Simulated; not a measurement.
# LaBi (Fm-3m): settings compared

The runs below take LaBi through single point, relaxation of cell and atoms, with PBE, BLYP+D3(BJ).

All numbers are computed with an electronic-structure code; they aren't measurements. Logs are shortened: lines on timing, memory, paths and dates and some standing lists are left out, and cuts for length are marked.

## (1) The crystal as given

Symmetry: Fm-3m, No. 225, cubic system. Conventional cell: a = 6.565 Å, b = 6.565 Å, c = 6.565 Å, α = 90.00°, β = 90.00°, γ = 90.00°. Bi (site symmetry m-3m) has 6 La at 3.28 Å as nearest neighbours. Around La (site symmetry m-3m) lie 6 Bi at 3.28 Å.

## (2) Single point, PBE

input.yaml reads:

```yaml
crystal:
  lattice:
    - [0.0, 3.2825, 3.2825]
    - [3.2825, 0.0, 3.2825]
    - [3.2825, 3.2825, 0.0]
  atoms:
    - { symbol: Bi, position: [0.5, 0.5, 0.5] }
    - { symbol: La, position: [0.0, 0.0, 0.0] }
kpoints:
  mp_grid: { grid: [7, 7, 7] }
scf:
  occupations: { method: gaussian, width: 0.028 }
hamiltonian:
  xc: pbe
  pseudopotentials: { kind: all_electron, lapw: { basis_error: 0.001 } }
output:
  forces: true
  stress: true
  eigenvalues: true
```

Potentials or basis: all-electron LAPW, scalar-relativistic.

The run is started by

```sh
dft run input.yaml --threads 2 --pin off --max-ram 6144MiB --backend cpu --events-out ev --progress --plain --runs-dir out
```

The log of the run:

```text
Warning: RAYON_NUM_THREADS=2 ignored (pool sized by the plan → 2); use --threads N
LAPW: plane waves up to 6.560 Å⁻¹, error target 1.0e-3 eV per atom; small_component_spin mean_spin; La in spheres of 1.584 Å, 29 of its electrons in bands, Dirac shells []; Bi in spheres of 1.698 Å, 37 of its electrons in bands, Dirac shells [] (how accurate: hamiltonian.pseudopotentials.lapw.basis_error, Limitations)
Engine: dft, aarch64-unknown-linux-gnu
Pseudopotentials: kind: all_electron
Pseudopotential: Bi, LAPW, valence charge 37, lapw/all_electron/scalar/gaussian/Bi, Koelling and Harmon's equation, gaussian nucleus
Pseudopotential: La, LAPW, valence charge 29, lapw/all_electron/scalar/gaussian/La, Koelling and Harmon's equation, gaussian nucleus
Functional definition: PBE
  parameter kappa = 0.804
  parameter beta = 0.06672455060314922
  exchange = pbe_x(kappa = kappa, mu = beta*pi^2/3)
  correlation = pbe_c(beta = beta)
Crystal: 2 atoms, lattice volume = 70.737 Å³
Basis set: ecut = 163.9384231348272 eV, 331 PW (Γ), exchange–correlation at level 2
Bands: 40, of which v1, the nominal top of the filled ones, is band 33 counted from 1 (32 counted from 0)
Symmetry: 48 space group operations
Space group: Fm-3m (ITA 225), of the structure as read, at distance tolerance 4.1e-5 Å
k-points: 20 of 343
Non-local potential: Bi, projectors of the file, none
Non-local potential: La, projectors of the file, none
Initial density: superposition of atomic densities (chi_scale 0.1, normalization cell, long waves kept (reshape's long-wave potential 0.00 eV rms))
Initial wavefunctions: plane waves of lowest kinetic energy (no species holds an atomic orbital)
Functional: x = pbe(κ = 0.804, μ = 0.2195149727645171), c = pbe(β = 0.06672455060314922)
iter 1 solved again at ethr=3.47e-4 eV; its pass at ethr=1.00e-1 eV (dr2=2.29e-1 eV) is discarded
SCF iter   1: F=—  HF=-816816.305627 eV  |F-HF|=—  |Δ(HF+E_count)|=         —  Δρ=1.29e-2  dr2=2.29e-1  ethr=3.47e-4  ⟨swp⟩=2.0  Hψ=4883  notcnv=0
preconditioner: auto → LDOS  [insulator: Δε(μ)=0.338 eV  Ē_g=16.135 eV  σ=0.028 eV  W_gap=0.83  n_scr=14 (ndim 8)  ℏωp=21.6 eV  f_vac=0.011  D(μ)=1.32/eV (n_scr^D=8)  ε∞_Penn≈2.8  β→1.0]
SCF iter   2: F=—  HF=-816816.308173 eV  |F-HF|=—  |Δ(HF+E_count)|=   2.55e-3  Δρ=3.77e-3  dr2=2.39e-2  ethr=3.47e-4  ⟨swp⟩=2.1  Hψ=2663  notcnv=0
iter 3 solved again at ethr=2.22e-7 eV; its pass at ethr=3.62e-5 eV (dr2=1.46e-4 eV) is discarded
SCF iter   3: F=—  HF=-816816.306376 eV  |F-HF|=—  |Δ(HF+E_count)|=   1.80e-3  Δρ=3.84e-4  dr2=1.46e-4  ethr=2.22e-7  ⟨swp⟩=2.2  Hψ=4288  notcnv=0
SCF iter   4: F=—  HF=-816816.287925 eV  |F-HF|=—  |Δ(HF+E_count)|=   1.85e-2  Δρ=2.83e-4  dr2=8.42e-5  ethr=2.21e-7  ⟨swp⟩=3.0  Hψ=2697  notcnv=0
SCF iter   5: F=—  HF=-816816.287700 eV  |F-HF|=—  |Δ(HF+E_count)|=         —  Δρ=1.01e-4  dr2=4.83e-6  ethr=1.28e-7  ⟨swp⟩=2.0  Hψ=2519  notcnv=0
the basis was enlarged: its passes take 148.6 KiB over the memory plan, 2 of 2 planned eigensolver slots
SCF iter   6: F=—  HF=-816816.287717 eV  |F-HF|=—  |Δ(HF+E_count)|=   1.74e-5  Δρ=1.64e-5  dr2=1.04e-7  ethr=7.32e-9  ⟨swp⟩=3.0  Hψ=2654  notcnv=0
SCF iter   7: F=-816816.287718 eV  HF=-816816.287718 eV  |F-HF|=2.91e-9  |Δ(HF+E_count)|=   5.17e-7  Δρ=2.48e-6  dr2=2.99e-9  ethr=1.57e-10  ⟨swp⟩=3.0  Hψ=2676  notcnv=0
SCF 1 converged in 7 iterations: F = -816816.287718 eV  dr2 = 2.99e-9
SCF converged after 7 iterations
Free energy (F): -816816.287718 eV
Harris-Foulkes:  -816816.287718 eV  (|F-HF|=2.91e-9)
Internal energy: -816816.287277 eV  (E = F + TS)
E sigma→0 (E₀):  -816816.287497 eV
Entropy (-TS):   -0.000440 eV (-0.220 meV/atom)
Fermi energy:    13.582602 eV
--- Per-component energies (eV) ---
  E_band       = -5060.381285
  E_kinetic    = 924866.525997
  E_xc         = -16357.450081
  E_electrostatic = -1725325.363194  (all electrons and nuclei)
  E_smearing   = -0.000440  (= −TS)
  E_closure    = 0.000000  (closes the sum)
  E_atoms      = -816805.463323  (free atoms, spherical and without spin; not in F)
  Σ components = -816816.287718   (vs F -816816.287718, Δ=0.00e0)
  Basis errors (estimates in eV, not in F): energy 3.9e-4 per atom: plane waves 3.5e-4 (1.9e-4 summed), levels above the bands 0.0e0, relativity 2.4e-8, radial functions 3.5e-5, core shells 1.1e-9; eigenvalues (radial functions only) 9.7e-7; not estimated: angular momenta, meshes, grids; target (lapw.basis_error) 1.0e-3; muffin-tin radii La 1.584 Å, Bi 1.698 Å
--- Forces (eV/Å), atoms counted from 1 ---
  atom   1  Bi     0.00000000    -0.00000000     0.00000000
  atom   2  La    -0.00000000     0.00000000     0.00000000
  max |Σ_I F_I| component: 1.53e-30 eV/Å
--- Stress (GPa, compression-positive) ---
        2.287678       0.000000       0.000000
        0.000000       2.287678       0.000000
        0.000000       0.000000       2.287678
  P = ⅓ Tr σ = 2.2877 GPa (22.877 kbar)
--- Band table (eV; the first three rows and the last of 20) ---
  k-point 0: bands = ["-245.8397", "-179.4240", "-179.4240", "-179.4240", "-138.3262", "-133.4420", "-133.4420", "-133.4420", "-133.4408", "-133.4408", "-133.4408", "-133.4394", "-83.4252", "-83.4252", "-83.4252", "-83.4028", "-83.4028", "-76.5753", "-76.5753", "-76.5753", "-19.0274", "-8.0118", "-8.0118", "-7.9600", "-7.9600", "-7.9600", "-2.6654", "-2.6654", "-2.6654", "3.2211", "13.9303", "13.9303", "13.9303", "14.9120", "14.9120", "14.9120", "15.4369", "15.6929", "15.6929", "15.8021"]
  k-point 1: bands = ["-245.8397", "-179.4240", "-179.4240", "-179.4240", "-138.3262", "-133.4420", "-133.4420", "-133.4420", "-133.4408", "-133.4408", "-133.4408", "-133.4394", "-83.4252", "-83.4252", "-83.4252", "-83.4028", "-83.4028", "-76.5753", "-76.5753", "-76.5753", "-19.0243", "-8.0153", "-8.0153", "-7.9600", "-7.9589", "-7.9589", "-2.7352", "-2.6585", "-2.6585", "3.4065", "12.8283", "13.3345", "13.3345", "14.9190", "15.1090", "15.1090", "15.6079", "15.7094", "15.7094", "15.8043"]
  k-point 2: bands = ["-245.8397", "-179.4240", "-179.4240", "-179.4240", "-138.3262", "-133.4420", "-133.4420", "-133.4420", "-133.4408", "-133.4408", "-133.4408", "-133.4394", "-83.4252", "-83.4252", "-83.4252", "-83.4028", "-83.4028", "-76.5753", "-76.5753", "-76.5753", "-19.0173", "-8.0234", "-8.0234", "-7.9599", "-7.9563", "-7.9563", "-2.8825", "-2.6428", "-2.6428", "3.8416", "11.3840", "12.5381", "12.5381", "15.0329", "15.4241", "15.4241", "15.7262", "15.7262", "15.7355", "15.8093"]
  k-point 19: bands = ["-245.8397", "-179.4240", "-179.4240", "-179.4240", "-138.3262", "-133.4420", "-133.4420", "-133.4420", "-133.4408", "-133.4408", "-133.4408", "-133.4394", "-83.4252", "-83.4252", "-83.4252", "-83.4028", "-83.4028", "-76.5753", "-76.5753", "-76.5753", "-19.0081", "-8.0218", "-8.0035", "-7.9581", "-7.9550", "-7.9491", "-2.8354", "-2.8259", "-2.7179", "3.9163", "11.6834", "12.1748", "12.3919", "15.0978", "15.4079", "15.6230", "15.6512", "15.7137", "15.7658", "15.7971"]
```

Wall time 4.4 s (2 threads of Arm Neoverse V1, shared host); peak memory 0.3 GiB.

What came out:

| Item | Value |
| --- | --- |
| Free energy | -816816.2877 eV |
| Pressure | 2.3 GPa |
| Band gap on the k mesh | none (metal or under the smearing width) |

Levels at points of the mesh, in eV from the Fermi level:
| k point | band 31 | band 32 | band 33 | band 34 | band 35 | band 36 |
| --- | --- | --- | --- | --- | --- | --- |
| (0.00, 0.00, 0.00) | 0.35 | 0.35 | 0.35 | 1.33 | 1.33 | 1.33 |

Caveat: spin-orbit coupling is left out, which moves the levels of the heavy elements.

## (3) Relaxation of cell and atoms, BLYP+D3(BJ)

input.yaml: that of step 2 with these lines changed.

```diff
@@ -11,5 +11,6 @@
 scf:
-  occupations: { method: gaussian, width: 0.028 }
+  occupations: { method: fermi_dirac, width: 0.05 }
 hamiltonian:
-  xc: pbe
+  xc: blyp
+  dispersion: d3bj
   pseudopotentials: { kind: all_electron, lapw: { basis_error: 0.001 } }
@@ -18,2 +19,5 @@
   stress: true
-  eigenvalues: true
+relax:
+  f_tol: 0.01
+  max_steps: 60
+  cell: {}
```

Potentials or basis: all-electron LAPW, scalar-relativistic.

The run is started by

```sh
dft run input.yaml --threads 2 --pin off --max-ram 6144MiB --backend cpu --events-out ev --progress --plain --runs-dir out
```

It took 12 s on 2 threads of Arm Neoverse V1, shared host; peak memory 0.31 GiB.

The run converged. Its results:

- Free energy: -816866.2026 eV
- Relaxed volume: 35.55 Å³/atom
- Relaxed cell: a = 4.650 Å, b = 4.650 Å, c = 4.650 Å, α = 60.00°, β = 60.00°, γ = 60.00°
- Space group after relaxing (to 0.05 Å): Fm-3m (No. 225)
- Energy gained by relaxing: 0.2 meV/atom
- Ionic steps: 4
- Pressure after relaxing: 0.0 GPa

The path:
| step | energy change (eV) | largest force (eV/Å) | volume (Å³) |
| --- | --- | --- | --- |
| 1 | 0.0000 | 0.0000 | 70.74 |
| 2 | -0.0002 | 0.0000 | 71.32 |
| 3 | -0.0003 | 0.0000 | 71.10 |
| 4 | -0.0003 | 0.0000 | 71.10 |

Final structure:
```cif
data_structure
_symmetry_space_group_name_H-M 'P 1'
_symmetry_Int_Tables_number 1
_cell_length_a 4.6500
_cell_length_b 4.6500
_cell_length_c 4.6500
_cell_angle_alpha 60.000
_cell_angle_beta 60.000
_cell_angle_gamma 60.000
_cell_volume 71.10
loop_
_atom_site_label
_atom_site_type_symbol
_atom_site_fract_x
_atom_site_fract_y
_atom_site_fract_z
_atom_site_occupancy
Bi1 Bi 0.50000 0.50000 0.50000 1
La1 La 0.00000 0.00000 0.00000 1
```

Caveat: spin-orbit coupling is left out, which moves the levels of the heavy elements.
